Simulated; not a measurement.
## Which way does ZrBr + TlCl ⇌ ZrCl + TlBr run?

Plane-wave DFT with scalar-relativistic PAW potentials, cutoff 420 eV, Γ-centred meshes chosen by cell and gap, Gaussian smearing with energies taken to zero width. Every cell was relaxed (cell and atoms) in a run of its own, within the symmetry of its start. Functional: PBE+D3(BJ).

Total energies hold large constants for each element; a whole number of eV per atom of each element is taken off below, which cancels in a balanced reaction.

| compound | lowest structure computed | structures tried | V (Å³/atom) | gap on mesh (eV) | E (eV per formula unit, common shift removed) |
| --- | --- | --- | --- | --- | --- |
| ZrBr | R-3m | 2 | 24.56 | 0.00 | -2.7940 |
| TlCl | Fm-3m | 3 | 33.76 | 2.46 | -3.1743 |
| ZrCl | R-3m | 2 | 22.21 | 0.00 | -3.6200 |
| TlBr | Fm-3m | 3 | 38.92 | 2.31 | -2.5802 |

Problem. Work out the reaction energy at 0 K.

Solution. ΔE = E(ZrCl) + E(TlBr) − E(ZrBr) − E(TlCl) = -0.232 eV, or -22 kJ per mole of reaction (-58 meV/atom). The right side is lower: Zr takes Cl and Tl takes Br. Pauling's electronegativities (Zr 1.33, Tl 1.62; Br 2.96, Cl 3.16) would pair Zr with Cl, the most ionic bond; the result follows that. All four are computed as solids; where they are solids at ordinary conditions entropy changes little. A lower structure that wasn't tried would shift the value, and mixed crystals may lie lower than either side. This functional puts TlCl lowest in Fm-3m, which isn't its usual phase at room temperature. This functional puts TlBr lowest in Fm-3m, which isn't its usual phase at room temperature.

Spin-orbit coupling is left out, which matters for the bands of heavy elements. An atom lies near a switch of its D3 coefficient C6 between reference coordination numbers, so the dispersion energy changes steeply there and can make or shift the minimum. For Tl, Pb and Bi spin-orbit coupling shifts energies too.

Cost: 4 timed runs behind this (PBE+D3(BJ) cell relaxation; inputs of 2 to 4 atoms) took 5.5 s to 4 min of wall time each, on 1 to 2 threads of various Arm Neoverse and Intel Xeon processors (where recorded). Some hosts were shared, so the times are rough. The program was a development build.
